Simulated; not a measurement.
Crystal: LiO.

```
O Li
1.0
     2.67161    0.00000    0.00000
     0.00000    2.67161    0.00000
     0.00000    0.00000    2.13188
O Li
1 1
Direct
  0.50000 0.50000 0.50000
  0.00000 0.00000 0.00000
```

The cell comes from a database or a generator and needn't be the stable form of this composition.

```yaml
Program: an electronic-structure code
Task: relaxation of cell and atoms
Functional: B3LYP
Potentials_or_basis: built-in PAW
Cutoff: "420 eV (not typed: the program's choice for these potentials)"
k_mesh: 5 × 5 × 6
Occupations: fermi-dirac, width 0.05 eV
Spin: no spin polarisation
```

At the start: volume 7.61 Å³/atom.

How do energy, volume and symmetry change on relaxing?

It ends after 9 steps and the volume is 7.25 Å³/atom (-4.7 %); space group P4/mmm (No. 123, to 0.05 Å).

Step by step:
| step | energy change (eV) | largest force (eV/Å) | volume (Å³) |
| --- | --- | --- | --- |
| 1 | 0.0000 | 0.0000 | 15.22 |
| 2 | -0.1018 | 0.0000 | 15.17 |
| 3 | -0.1157 | 0.0000 | 14.83 |
| 4 | -0.1194 | 0.0000 | 14.64 |
| 5 | -0.1206 | 0.0000 | 14.51 |
| 6 | -0.1206 | 0.0000 | 14.51 |
| 7 | -0.1209 | 0.0000 | 14.51 |
| 8 | -0.1209 | 0.0000 | 14.50 |
| 9 | -0.1210 | 0.0000 | 14.50 |

Final structure:
```yaml
crystal:
  lattice:
    - [2.71467, 0.00000, 0.00000]
    - [0.00000, 2.71467, 0.00000]
    - [0.00000, 0.00000, 1.96763]
  atoms:
    - { symbol: O, position: [0.50000, 0.50000, 0.50000] }
    - { symbol: Li, position: [0.00000, 0.00000, 0.00000] }
```

Caveat: the k mesh is coarse (spacing up to 0.49 Å⁻¹), so the values aren't converged, least of all with exact exchange; the plane-wave basis is chosen anew once the cell has moved, so the energies of steps on either side of that aren't comparable; the pressure holds a Pulay correction of +0.7 GPa for the finite cutoff; the PAW data sets come from PBE, with cores solved anew for the run's functional, which leaves a small shift of forces and pressure.

Timing: the B3LYP cell relaxation behind this (2 atoms in its input) took 25 s on one NVIDIA H100 GPU, with 2 threads of AMD EPYC 7R13 (Zen 3). The host was shared with other jobs. The program was a development build.
